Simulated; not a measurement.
Structures of Ca$_{2}$Sb: which is lowest?

Plane-wave DFT with scalar-relativistic PAW potentials, cutoff 420 eV, Γ-centred meshes chosen by cell and gap, Gaussian smearing with energies taken to zero width. Every cell was relaxed (cell and atoms) in a run of its own, within the symmetry of its start. Functional: PBEsol.

Relaxed structures (starts from databases or built by putting these elements on another compound's sites):
A. R-3m, 3 atoms in the computed cell, a = 5.163 Å, c = 12.685 Å; sites (symmetry × multiplicity) Ca 3m × 6, Sb -3m × 3; start: built
B. I4/mmm, 6 atoms in the computed cell, a = 4.703 Å, c = 16.554 Å; sites (symmetry × multiplicity) Ca 4mm × 4 + mmm. × 4, Sb 4mm × 4; start: database

**Question.** Rank them by energy. Could pressure change the order?

**Answer.**
```tsv
structure	group	E − E(lowest) (meV/atom)	V (Å³/atom)	gap on mesh (eV)
B	I4/mmm	0.0	30.51	0.00
A	R-3m	90	32.54	0.00
```

B is lowest, 90 meV/atom under A. The lowest is also the densest of these, so pressure wouldn't bring one of the others in at first order. Other structures may lie lower than all of these, and vibrations aren't counted.

Spin-orbit coupling is left out, which matters for the bands of heavy elements.

Cost: of two timed runs behind this (PBEsol cell relaxation; inputs of 3 to 6 atoms), the shorter needed 76 s of wall time and the longer 2.9 min, on one thread of Intel Xeon 6975P-C (Granite Rapids), where recorded. Some hosts were shared, so the times are rough. The program was a development build.
